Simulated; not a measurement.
**An input for Tl2O3**

```yaml
crystal:
  lattice:
    - [-5.3086387036, 5.3086387036, 5.3086387036]
    - [5.3086387036, -5.3086387036, 5.3086387036]
    - [5.3086387036, 5.3086387036, -5.3086387036]
  atoms:
    - { symbol: Tl, position: [0.5, 0.0, 0.5] }
    - { symbol: Tl, position: [0.0, 0.5, 0.5] }
    - { symbol: Tl, position: [0.0, 0.0, 0.0] }
    - { symbol: Tl, position: [0.5, 0.5, 0.0] }
    - { symbol: Tl, position: [0.21696107, 0.75, 0.96696107] }
    - { symbol: Tl, position: [0.96696107, 0.21696107, 0.75] }
    - { symbol: Tl, position: [0.25, 0.53303893, 0.28303893] }
    - { symbol: Tl, position: [0.53303893, 0.28303893, 0.25] }
    - { symbol: Tl, position: [0.75, 0.96696107, 0.21696107] }
    - { symbol: Tl, position: [0.28303893, 0.25, 0.53303893] }
    - { symbol: Tl, position: [0.78303893, 0.25, 0.03303893] }
    - { symbol: Tl, position: [0.03303893, 0.78303893, 0.25] }
    - { symbol: Tl, position: [0.75, 0.46696107, 0.71696107] }
    - { symbol: Tl, position: [0.46696107, 0.71696107, 0.75] }
    - { symbol: Tl, position: [0.25, 0.03303893, 0.78303893] }
    - { symbol: Tl, position: [0.71696107, 0.75, 0.46696107] }
    - { symbol: O, position: [0.50516036, 0.77111068, 0.5426833] }
    - { symbol: O, position: [0.23404968, 0.77157262, 0.72888932] }
    - { symbol: O, position: [0.96247706, 0.9573167, 0.72842738] }
    - { symbol: O, position: [0.9573167, 0.72842738, 0.96247706] }
    - { symbol: O, position: [0.53752294, 0.26595032, 0.99483964] }
    - { symbol: O, position: [0.5426833, 0.50516036, 0.77111068] }
    - { symbol: O, position: [0.77111068, 0.5426833, 0.50516036] }
    - { symbol: O, position: [0.72888932, 0.23404968, 0.77157262] }
    - { symbol: O, position: [0.26595032, 0.99483964, 0.53752294] }
    - { symbol: O, position: [0.72842738, 0.96247706, 0.9573167] }
    - { symbol: O, position: [0.99483964, 0.53752294, 0.26595032] }
    - { symbol: O, position: [0.77157262, 0.72888932, 0.23404968] }
    - { symbol: O, position: [0.49483964, 0.22888932, 0.4573167] }
    - { symbol: O, position: [0.76595032, 0.22842738, 0.27111068] }
    - { symbol: O, position: [0.03752294, 0.0426833, 0.27157262] }
    - { symbol: O, position: [0.0426833, 0.27157262, 0.03752294] }
    - { symbol: O, position: [0.46247706, 0.73404968, 0.00516036] }
    - { symbol: O, position: [0.4573167, 0.49483964, 0.22888932] }
    - { symbol: O, position: [0.22888932, 0.4573167, 0.49483964] }
    - { symbol: O, position: [0.27111068, 0.76595032, 0.22842738] }
    - { symbol: O, position: [0.73404968, 0.00516036, 0.46247706] }
    - { symbol: O, position: [0.27157262, 0.03752294, 0.0426833] }
    - { symbol: O, position: [0.00516036, 0.46247706, 0.73404968] }
    - { symbol: O, position: [0.22842738, 0.27111068, 0.76595032] }
kpoints:
  mp_grid: { grid: [5, 5, 5] }
scf:
  occupations: { method: fermi_dirac, width: 0.05 }
  max_iter: 75
hamiltonian:
  xc: pbe
  pseudopotentials: { kind: paw }
output:
  forces: true
  stress: true
  populations: true
  efg: { quadrupole_moments_barn: { O: -0.02558 }, contact_densities: true }
magnetization:
  spin_polarized: [1, 2]
```

```sh
dft run input.yaml --threads 1 --pin off --max-ram 3072MiB --backend cpu --events-out ev --progress --plain --runs-dir out
```

Q: What happens when this input is run?

A: The program refused the input. The input holds a value of the wrong type. The program says:

```
Error: YAML parse error: error: line 61 column 19: expected string scalar
  --> <input>:61:19
   |
59 |   efg: { quadrupole_moments_barn: { O: -0.02558 }, contact_densities: true }
60 | magnetization:
61 |   spin_polarized: [1, 2]
   |                   ^ expected string scalar
```

Against a sound input the change was `magnetization.spin_polarized`: not typed → [1, 2]; `scf.max_iter`: not typed → 75.

With the sound settings the run converges and gives V_zz (10²¹ V/m²) Tl1 16.24 (η 0.00), Tl5 12.95 (η 0.80), O 3.06 (η 0.52); a site carries the number of its first atom in the input. At this cell the PBE pressure is 5 GPa, so with PBE the cell would grow if it were relaxed. The entry's cell may itself be off. The run finds no gap above 0.1 eV (a metal, or nearly one), so the gradients can move by 10 % or more with the k-mesh. Spin–orbit coupling is left out, which by the program's warning shifts gradients at and beside heavy atoms such as Tl by some per cent, and by up to a factor of two. Semilocal functionals make gaps too small and can close them, so the real compound need not be a metal.
